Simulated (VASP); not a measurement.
# CaS (Oldhamite) under changes of volume

One of the cells (23.439 Å³/atom); the others are scaled copies at fixed shape and fractional positions:

```
Ca S
1.0
     0.00000    2.86183    2.86183
     2.86183    0.00000    2.86183
     2.86183    2.86183    0.00000
Ca S
1 1
Cartesian
  0.0000 0.0000 0.0000
  2.8618 2.8618 2.8618
```

- Program: VASP 6.6.1
- Functional: PBEsol
- Potentials or basis: VASP PAW PBE potentials, release 64 (Ca_sv, S)
- Cutoff: 520 eV
- k mesh: 8 × 8 × 8
- Occupations: fermi-dirac, width 0.05 eV
- Spin: no spin polarisation

```csv
volume (Å³/atom),energy over the lowest point (meV/atom),pressure (GPa),gap on the mesh (eV)
21.600,?,?,?
22.060,1.21,1.0,2.12
22.519,0.00,-0.3,2.17
23.439,7.86,-2.5,2.27
23.898,16.25,-3.5,2.31
24.358,27.24,-4.3,2.35
```

Q: What does the run at 21.600 Å³/atom give?

A: Energy over the lowest point 6.35 meV/atom; pressure 2.5 GPa; gap on the mesh 2.06 eV.

Worked out: A Birch-Murnaghan fit of order 3 (a polynomial in V^(-2/3)) to the other rows has its minimum at 22.44 Å³/atom with B0 = V·E''(V) = 61 GPa and B' = 4.2. It gives 6.37 meV/atom at 21.600 Å³/atom, against the run's 6.35, and -dE/dV = 2.5 GPa, against 2.5. A straight line through the other rows of the gap, of slope 2.34 eV per unit of ln V, extrapolates to 2.07 eV, against the run's 2.06.

Energies are extrapolated to zero smearing.

Caveats: the PAW data sets were made with another functional, which shifts forces and pressure a little.

A mesh can miss the band edges.

Run times: 6 timed runs behind this (PBEsol equation of state; inputs of 2 atoms) needed 16 to 18 s of wall time each (median 17 s), on one MPI rank of Intel Xeon Platinum 8488C (Sapphire Rapids). Launch command: `mpirun -np 1 vasp_std > vasp.out`. The hosts were shared with other jobs.
